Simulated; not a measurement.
Optical constants of Ga2AsP

Theory: DFT LDA, scalar-relativistic, plane waves, PAW. Settings: 420 eV plane-wave cutoff, Γ-centred 12×12×12 mesh, Gaussian smearing of 0.01 eV. No spin polarisation.

Relaxed structure:
```
CELL_PARAMETERS angstrom
1.94286 1.12171 6.34961
-1.94286 1.12171 6.34961
0.00000 -2.24342 6.34961
ATOMIC_POSITIONS crystal
Ga 0.99756 0.99756 0.99756
Ga 0.50252 0.50252 0.50252
P 0.62511 0.62511 0.62511
As 0.12480 0.12480 0.12480
```

Independent-particle response (no local fields, no excitons) on a 12×12×12 mesh, broadened by 0.1 eV. Light polarised along x. The bands above those solved add 0.09 to ε₁ at zero frequency; that share is added as a constant.

**Question.** Tabulate n, κ, the reflectivity and the absorption coefficient against photon energy.

**Answer.**
| E (eV) | n | κ | R | α (10⁵ cm⁻¹) |
| --- | --- | --- | --- | --- |
| 0.2 | 3.57 | 0.00 | 0.32 | 0.00 |
| 0.6 | 3.62 | 0.00 | 0.32 | 0.00 |
| 1.0 | 3.75 | 0.01 | 0.34 | 0.01 |
| 1.4 | 3.90 | 0.13 | 0.35 | 0.18 |
| 1.8 | 4.10 | 0.21 | 0.37 | 0.38 |
| 2.2 | 4.62 | 0.39 | 0.42 | 0.88 |
| 2.6 | 4.39 | 1.58 | 0.44 | 4.17 |
| 3.0 | 3.91 | 1.55 | 0.41 | 4.72 |
| 3.4 | 4.03 | 1.36 | 0.41 | 4.70 |
| 3.8 | 4.60 | 1.94 | 0.48 | 7.47 |
| 4.2 | 4.99 | 3.13 | 0.56 | 13.32 |
| 4.6 | 2.61 | 4.00 | 0.64 | 18.65 |
| 5.0 | 2.01 | 3.30 | 0.60 | 16.72 |
| 5.4 | 1.94 | 2.92 | 0.55 | 15.96 |
| 5.8 | 1.79 | 3.18 | 0.60 | 18.71 |
| 6.2 | 1.27 | 2.92 | 0.63 | 18.32 |
| 6.6 | 1.06 | 2.67 | 0.63 | 17.87 |
| 7.0 | 0.87 | 2.45 | 0.63 | 17.36 |
| 7.4 | 0.74 | 2.24 | 0.63 | 16.80 |
| 7.8 | 0.67 | 2.04 | 0.61 | 16.12 |
| 8.2 | 0.62 | 1.86 | 0.59 | 15.47 |
| 8.6 | 0.73 | 1.79 | 0.53 | 15.64 |
| 9.0 | 0.57 | 1.76 | 0.59 | 16.07 |
| 9.4 | 0.49 | 1.65 | 0.60 | 15.68 |
| 9.8 | 0.48 | 1.51 | 0.57 | 15.04 |

**Question.** Where is the highest local maximum of ε₂ between 0.3 and 10 eV?

**Answer.** At 4.3 eV, where ε₂ = 38.2.

**Question.** How do the static value and the gaps compare?

**Answer.** ε₁(0) = 12.68; on the self-consistent k mesh the Kohn–Sham gap is 1.03 eV and the least direct gap 1.03 eV.

Cost: 1 run of about 6.9 core-minutes, on Oxide Virtual Turin-like Processor (Zen 5) (shared hosts).